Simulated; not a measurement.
The system is Mo2N.

```
CELL_PARAMETERS angstrom
1.44078 0.83184 5.00210
-1.44078 0.83184 5.00210
0.00000 -1.66367 5.00210
ATOMIC_POSITIONS crystal
Mo 0.75711 0.75711 0.75711
Mo 0.24289 0.24289 0.24289
N 0.00000 0.00000 0.00000
```

The cell comes from a database or a generator and needn't be the stable form of this composition.

```yaml
Program: an electronic-structure code
Task: relaxation of cell and atoms
Functional: PBEsol
Potentials_or_basis: built-in PAW
Cutoff: "420 eV (not typed: the program's choice for these potentials)"
k_mesh: 8 × 8 × 8
Occupations: fermi-dirac, width 0.05 eV
Spin: no spin polarisation
```

At the start: volume 11.99 Å³/atom.

Task: Where does the relaxation end?

Result: It ends after 7 steps and the volume is 11.74 Å³/atom (-2.1 %); space group R-3m (No. 166, to 0.05 Å).

Step by step:
```
step  energy change (eV)  largest force (eV/Å)  volume (Å³)
   1              0.0000                0.2561        35.97
   2             -0.0215                0.0500        35.30
   3             -0.0218                0.0022        35.23
   4             -0.0218                0.0002        35.23
   5             -0.0208                0.0002        35.23
   6             -0.0208                0.0000        35.23
   7             -0.0208                0.0000        35.23
```

Final structure:
```
Mo N
1.0
     1.43596    0.82905    4.93211
    -1.43596    0.82905    4.93211
     0.00000   -1.65810    4.93211
Mo N
2 1
Direct
  0.75678 0.75678 0.75678
  0.24322 0.24322 0.24322
  0.00000 0.00000 0.00000
```

Caveat: the plane-wave basis is chosen anew once the cell has moved, so the energies of steps on either side of that aren't comparable; the PAW data sets come from PBE, with cores solved anew for the run's functional, which leaves a small shift of forces and pressure.

A run of the PBEsol cell relaxation behind this (3 atoms in its input) needed 10 s on 2 threads of Arm Neoverse V2, with a peak memory of 0.34 GiB. Command: `dft run input.yaml --threads 2 --pin off --max-ram 5632MiB --backend cpu --events-out ev --progress --plain --runs-dir out`. The host was shared with other jobs. The program was a development build.
